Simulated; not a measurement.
Theory: DFT PBE, scalar-relativistic, plane waves, PAW. Settings: cutoff 420 eV, Γ-centred meshes spaced at most about 0.3 Å⁻¹, and about 0.25 Å⁻¹ or finer for metals (2π included), Gaussian smearing. No spin polarisation.

Temperature and zero-point effects are left out.

Question: Order these relaxed structures of ZrSnTe by energy, lowest first, with the energy over the lowest of them.
A. Space group P4/mmm (No. 123), tetragonal, a = 4.034 Å, c = 5.890 Å. Zr is surrounded by 4 Te at 2.85 Å and 2 Sn at 2.94 Å; Sn has 2 Zr at 2.94 Å; around Te lie 4 Zr at 2.85 Å.
B. Space group P4mm (No. 99), tetragonal, a = 3.571 Å, c = 6.443 Å. Zr has 4 Te at 2.98 Å, 4 Sn at 3.14 Å and 4 Zr at 3.57 Å; Sn is surrounded by 1 Te at 3.01 Å, 4 Zr at 3.14 Å, 1 Te at 3.44 Å and 4 Sn at 3.57 Å; Te is surrounded by 4 Zr at 2.98 Å, 1 Sn at 3.01 Å, 1 Sn at 3.44 Å and 4 Te at 3.57 Å.
C. Space group P4/nmm (No. 129), tetragonal, a = 4.104 Å, c = 8.800 Å. Zr is surrounded by 5 Te at 3.08–3.12 Å and 4 Sn at 3.10 Å; around Sn lie 4 Sn at 2.90 Å and 4 Zr at 3.10 Å; around Te lie 5 Zr at 3.08–3.12 Å.

Answer: C (0 meV/atom), B (242 meV/atom), A (576 meV/atom). Counting Te atoms around Sn and Zr (those within 1.25 times the shortest such distance or 1.15 times the sum of covalent radii, 1.27 where that leaves under three; a plus sign parts nearer from farther groups; the shortest distance is added where it exceeds 1.18 times the sum of covalent radii): C has Zr 5, Sn 4 from 3.9 Å; B has Zr 4, Sn 1+1; A has Zr 4, Sn 8 from 4.1 Å. Origin: A and B, invented; C, reached from a Materials Project cell.

Spin–orbit coupling, which can matter for Te, is left out. Cells relaxed within their symmetry can be saddle points. Some candidate types were left out of the draw beforehand, so a known form may be missing.
